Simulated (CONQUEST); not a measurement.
The system is GeSe.

```xyz
4
Lattice="3.9718 0.0000 0.0000 0.0000 3.9718 0.0000 0.0000 0.0000 5.6169" Properties=species:S:1:pos:R:3 pbc="T T T"
Se    0.0000    0.0000    2.8085
Se    1.9859    1.9859    0.0000
Ge    0.0000    0.0000    0.0000
Ge    1.9859    1.9859    2.8085
```

Measurements of this composition are mostly on another form, of space group No. 62.

* Program: CONQUEST 1.3
* Task: single point
* Functional: PBE
* Potentials or basis: PseudoDojo NC PBE, DZP, grid cutoff 120 Ha
* k mesh: 7 × 7 × 5
* Occupations: fermi-dirac, width 0.05 eV
* Spin: no spin polarisation

On this cell: pressure 2.4 GPa; largest force zero by symmetry; band gap on the k mesh not listed.

The same run follows on a disturbed copy (atoms moved at random, drawn with an rms of 0.05 Å):

```xyz
4
Lattice="3.9718 0.0000 0.0000 0.0000 3.9718 0.0000 0.0000 0.0000 5.6169" Properties=species:S:1:pos:R:3 pbc="T T T"
Se    1.9844    2.0426    5.5915
Se    3.9703    0.0568    2.7831
Ge    1.9537    1.9223    2.7830
Ge    3.9396    3.9081    5.5915
```

Q: What does the disturbed cell give?

A: The energy moves by -2.2 meV/atom; pressure 3.0 GPa; largest force 0.050 eV/Å; band gap on the k mesh 0.91 eV.

Forces on the atoms (eV/Å):
```
Se   0.007  0.044 -0.023
Se   0.007  0.044 -0.023
Ge  -0.009 -0.040  0.005
Ge  -0.009 -0.040  0.005
```

The energy falls, though the first cell shows no forces: that form is unstable against this distortion, unless noise or another electronic state is at work.

Caveats: the box holds several primitive cells, so bands are folded and the points are those of the box's own zone; the basis of atomic orbitals isn't converged, which shifts pressures, moduli and gaps; the run breaks the cell's symmetry a little (some runs); an odd mesh through Γ misses points on the zone boundary, where band edges often lie (some runs).

Of two timed runs behind this (PBE single point), the shorter took 56 s of wall time and the longer 69 s, on one thread of Intel Xeon Platinum 8559C (Emerald Rapids). Launch command: `Conquest`. The hosts were shared, so the times are rough.
